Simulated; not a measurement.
## Ga under changes of volume

One of the cells (17.718 Å³/atom); the others are scaled copies at fixed shape and fractional positions:

```
CELL_PARAMETERS angstrom
-1.38440 1.38440 2.31122
1.38440 -1.38440 2.31122
1.38440 1.38440 -2.31122
ATOMIC_POSITIONS crystal
Ga 0.00000 0.00000 0.00000
```

This isn't the form of Ga at room conditions, which is orthorhombic.

```yaml
Program: an electronic-structure code
Functional: r2SCAN
Potentials_or_basis: all-electron LAPW, scalar-relativistic
Cutoff: 238 eV (chosen from the basis error)
Basis_error_allowed: 0.001 eV/atom
k_mesh: 13 × 13 × 13
Occupations: fermi-dirac, width 0.05 eV
Spin: no spin polarisation
```

```csv
volume (Å³/atom),energy over the lowest point (meV/atom),pressure (GPa)
16.655,15.72,4.7
17.010,7.09,3.1
17.364,1.97,1.6
17.718,0.00,0.2
18.073,?,?
18.427,4.29,-2.0
18.781,9.94,-3.0
```

Q: What does the run at 18.073 Å³/atom give?

A: Energy over the lowest point 0.88 meV/atom; pressure -1.0 GPa.

Worked out: A Birch-Murnaghan fit of order 3 (a polynomial in V^(-2/3)) to the other rows has its minimum at 17.78 Å³/atom with B0 = V·E''(V) = 63 GPa and B' = 4.5 at fixed shape and positions, which overstates the stiffness. It gives 0.88 meV/atom at 18.073 Å³/atom, against the run's 0.88, and -dE/dV = -1.0 GPa, against -1.0.

Energies are extrapolated to zero smearing.

Cost: 7 timed runs behind this (r2SCAN single point) needed 11 to 12 s of wall time each (median 11 s), on one thread of Arm Neoverse V2. Launch command: `dft run input.yaml --threads 1 --pin off --max-ram 3072MiB --backend cpu --events-out ev --progress --plain --runs-dir out`. The hosts were shared, so the times are rough. The program was a development build.
